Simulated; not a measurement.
Crystal: TiClO.

```xyz
6
Lattice="3.3800 0.0000 0.0000 0.0000 3.7900 0.0000 0.0000 0.0000 8.0300" Properties=species:S:1:pos:R:3 pbc="T T T"
Ti    1.6900    0.0000    7.0503
Ti    0.0000    1.8950    0.9797
Cl    0.0000    0.0000    5.4604
Cl    1.6900    1.8950    2.5696
O     0.0000    0.0000    0.5220
O     1.6900    1.8950    7.5080
```

Base run:

* Program: an electronic-structure code
* Functional: r2SCAN
* Potentials or basis: built-in PAW
* Cutoff: 500 eV (not typed: the program's choice for these potentials)
* k mesh: 8 × 7 × 4
* Occupations: fermi-dirac, width 0.05 eV
* Spin: no spin polarisation
* Hubbard terms: Ti d U = 4 eV

Its results: band gap on the k mesh none (metal or under the smearing width); pressure 3.9 GPa; largest force 1.679 eV/Å.

Question: The run is repeated on the same cell with these changes: hubbard terms from Ti d U = 4 eV to none; hubbard projectors from ortho-atomic (the default) to none. What comes out?

Answer: Band gap on the k mesh none (metal or under the smearing width); pressure 0.1 GPa; largest force 1.695 eV/Å.

Caveats: the cell's inner coordinates are idealised or old, which leaves forces on the atoms; the PAW data sets come from PBE, with cores solved anew for the run's functional, which leaves a small shift of forces and pressure; U without spin polarisation on a metal has little footing (some runs); semilocal functionals often make such compounds metallic where correlation or magnetic order opens a gap, which also shifts bond lengths (some runs).

Wall-clock times with 6 atoms in the input: r2SCAN band structure, 46 s; r2SCAN+U band structure, 56 s. They ran on 2 threads of Arm Neoverse V1. Launch command: `dft run input.yaml --threads 2 --pin off --max-ram 5632MiB --backend cpu --events-out ev --progress --plain --runs-dir out`. This isn't a like-for-like benchmark. The hosts were shared, so the times are rough. The program was a development build.
